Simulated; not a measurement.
A run of the program:

input.yaml

```yaml
crystal:
  lattice:
    - [0.0, 2.92585, 2.92585]
    - [2.92585, 0.0, 2.92585]
    - [2.92585, 2.92585, 0.0]
  atoms:
    - { symbol: Hg, position: [0.0, 0.0, 0.0] }
    - { symbol: S, position: [0.75, 0.75, 0.75] }
hamiltonian:
  xc: { exchange: pbe, correlation: pbe, exx: { coeff: 0.25, omega: 0.3 } }
  pseudopotentials: { kind: paw }
kpoints:
  mp_grid: { grid: [4, 4, 4] }
scf:
  occupations: { method: fermi_dirac, width: 0.05 }
output:
  forces: true
  stress: true
relax:
  f_tol: 0.01
  max_steps: 40
  cell: { stress_tol: 0.05 }
```

Potentials or basis: built-in PAW.

The run is started by

```bash
$ dft run input.yaml --threads 2 --pin off --max-ram 5632MiB --backend cpu --events-out ev --progress --plain --runs-dir out
```

Hardware: 2 threads of Intel(R) Xeon(R) Processor @ 2.50GHz (Skylake/Cascade Lake) (shared host).

Problem. How long does it take, and how much memory?

Solution. Run time: 64 s on 2 threads of Intel(R) Xeon(R) Processor @ 2.50GHz (Skylake/Cascade Lake), on a shared host, peak memory 0.71 GiB. Counts: scf iterations 60, plane waves 965, k points 8, bands 17, ion steps 4.
